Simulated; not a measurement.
# CaMn2P2 (P-3m1): Heisenberg exchange couplings

The task is the Heisenberg exchange couplings, for CaMn2P2 (P-3m1).

All numbers are computed with the Python package of the program. Level of theory: DFT LDA, plane waves, PAW.

## Step 1: Starting point

The structure is trigonal, space group P-3m1 (No. 164). The conventional cell has a = 3.795 Å, b = 3.795 Å, c = 6.782 Å, α = 90.00°, β = 90.00°, γ = 120.00°. Ca (site symmetry -3m) has 6 P at 2.91 Å as nearest neighbours. Mn (site symmetry 3m) has 4 P at 2.27 to 2.30 Å as nearest neighbours. Around P (site symmetry 3m) lie 4 Mn at 2.27 to 2.30 Å and 3 Ca at 2.91 Å.

The script holds or builds the structure itself.

## Step 2: The script

File jij_camn2p2.py:

```python
"""Pair couplings between the moments of CaMn2P2."""

import logging
import sys

import dft as az
import numpy as np

logging.basicConfig(stream=sys.stdout, format="%(levelname)s:%(name)s:%(message)s")
logger = logging.getLogger("dft_job")
logger.setLevel(logging.INFO)


def main() -> None:
    xtal = (
        az.Lattice.from_parameters(3.794555, 3.794555, 6.781744, alpha=90.0, beta=90.0, gamma=120.0)
        .atom("Ca", (0.0, 0.0, 0.0))
        .atom("Mn", (1 / 3, 2 / 3, 0.61665), moment=4)
        .atom("Mn", (2 / 3, 1 / 3, 0.38335), moment=-4)
        .atom("P", (2 / 3, 1 / 3, 0.718005))
        .atom("P", (1 / 3, 2 / 3, 0.281995))
    )

    base = xtal.calculation()
    base = base.functional(az.Functional.LDA)
    base = base.kpoints(8, 8, 4, center="gamma")
    base = base.occupations(az.OccupationsMethod.FERMI_DIRAC, width=0.05).spin(az.SpinTreatment.COLLINEAR)
    base = base.eigenstates(nscf_kmesh=(7, 7, 4))
    base = base.exchange_couplings(magnetic=["Mn"])
    couplings = base.run(threads=1, backend="cpu").exchange_couplings().to_plain()
    for atom in couplings["atoms"]:
        print(atom["site"]["symbol"], atom["role"], "moment", round(atom["moment_mub"], 3), "muB")
    shells = {}
    for pair in couplings["pairs"]:
        key = (pair["site"], pair["partner"], round(float(np.linalg.norm(pair["displacement_ang"])), 2))
        shells.setdefault(key, []).append(1000 * pair["coupling_ev"])
    logger.info("site partner distance (A)  count  mean J (meV)")
    for (i, j, d), values in sorted(shells.items(), key=lambda item: item[0][2])[:8]:
        logger.info(f"{i:4d} {j:7d} {d:12.2f} {len(values):6d} {np.mean(values):13.3f}")
    print("mean-field order:", couplings["mean_field_order"])


if __name__ == "__main__":
    main()
```

## Step 3: Launch

On the command line:

```
python jij_camn2p2.py
```

Standard output:

```text
DeckWarning: basis.ecutwfc = 420 eV, auto-derived from the records' recommended cutoffs: set by Ca (normal level)
RunWarning: pass on a band path, mesh or list of k-points: the 28 k-points are solved 1 at a time at the most, because the 2.70 GiB of host memory that the pass is priced against does not hold them all with the solver's workspace as planned. The pass can take longer, above all where fewer k-points are solved at a time [...]
Ca relaxed moment 0.0 muB
Mn magnetic moment 1.996 muB
Mn magnetic moment -1.996 muB
P relaxed moment 0.002 muB
P relaxed moment -0.002 muB
INFO:dft_job:site partner distance (A)  count  mean J (meV)
INFO:dft_job:   1       2         2.70      3         3.400
INFO:dft_job:   2       1         2.70      3         3.400
INFO:dft_job:   1       1         3.79      6        -0.515
INFO:dft_job:   2       2         3.79      6        -0.514
INFO:dft_job:   1       2         4.66      3         6.055
INFO:dft_job:   2       1         4.66      3         6.055
INFO:dft_job:   1       2         5.64      3        -1.266
INFO:dft_job:   2       1         5.64      3        -1.266
mean-field order: {'temperature_k': 199.04919677393974, 'q_frac': [0.0, 0.14285714285714285, -0.5]}
```

(Warnings from the package without file and line, shortened.)

It took 6.2 min on 1 thread of Intel Xeon at 2.50GHz (Skylake/Cascade Lake), shared host; peak memory 1.3 GiB.

Lines on the test bed's own set-up are left out of the output.

## Step 4: Size and end state of the run

The report of the run holds:

| item | value |
| --- | --- |
| SCF cycles in all | 15 |
| k-points solved | 35 |
| plane waves | 1643 |
| bands | 35 |
| valence electrons | 50 |
| free energy (eV) | -10910.51682 |
| Fermi level (eV) | 10.733 |

## Step 5: Results

| quantity | value |
| --- | --- |
| free energy | -10910.5168 eV (-2182.1034 eV/atom) |
| gap on the mesh | none |
| moment, net / absolute | 0.00 / 4.53 μB per cell |

In words: Filled and empty levels meet on the mesh: no gap at this level. Caveats:
- Other magnetic orders than the one started from may lie lower.
- For a metal this k-point mesh is coarse: on a finer one energies can move by several to tens of meV an atom and pressures by half a GPa or more, differences at one mesh by less.
- This cell is a computed structure, which may not be the phase found in nature.
- Couplings oscillate with the k-mesh and hold for small turns from this magnetic state; mean-field temperatures overestimate ordering, and where the couplings favour a wavevector other than zero the state started from isn't the stable order.
